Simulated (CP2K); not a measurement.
**CoO under changes of volume**

One of the cells (9.684 Å³/atom); the others are scaled copies at fixed shape and fractional positions:

```
Co O
1.0
     3.01440    0.00000    0.00000
     1.50720    2.61054    0.00000
     1.50720    0.87018    2.46124
Co O
1 1
Direct
  0.00000 0.00000 0.00000
  0.50000 0.50000 0.50000
```

- Program: CP2K 2026.2
- Functional: LDA
- Potentials or basis: GTH_POTENTIALS Co GTH-PADE-q17, O GTH-PADE-q6; TZVP-MOLOPT-PBE-GTH basis
- Density cutoff: 11565 eV
- k mesh: 11 × 11 × 11
- Occupations: fermi-dirac, width 0.0259 eV
- Spin: collinear spin, ferromagnetic start
- Starting moments: [2.0, 0.0] μB

| volume (Å³/atom) | energy over the lowest point (meV/atom) | pressure (GPa) |
| --- | --- | --- |
| 9.103 | 0.00 | -7.8 |
| 9.297 | 11.89 | -11.9 |
| 9.490 | 28.63 | -15.6 |
| 9.684 | 49.65 | -19.0 |
| 9.878 | 74.44 | -21.9 |
| 10.071 | 102.55 | -24.5 |
| 10.265 | ? | ? |

What does the run at 10.265 Å³/atom give?

Energy over the lowest point 133.60 meV/atom; pressure -26.7 GPa.

Worked out: A Birch-Murnaghan fit of order 3 (a polynomial in V^(-2/3)) to the other rows has no minimum within the range. It gives 133.73 meV/atom at 10.265 Å³/atom, against the run's 133.60, and -dE/dV = -26.9 GPa, against -26.7.

Energies are extrapolated to zero smearing.

Caveats: the basis of atomic orbitals isn't converged, which shifts pressures, moduli and gaps; a cell with one magnetic atom can't hold antiferromagnetic order, which such compounds often take.

Time and hardware: 7 timed runs behind this (LDA single point; inputs of 2 atoms) needed 3.2 to 6.9 min of wall time each (median 4.5 min), on one thread of AMD EPYC 7R43 (Zen 3). Launch command: `OMP_NUM_THREADS=1 cp2k.psmp -i coo_eos.inp -o coo_eos.out`. The hosts were shared with other jobs, which can slow a run.
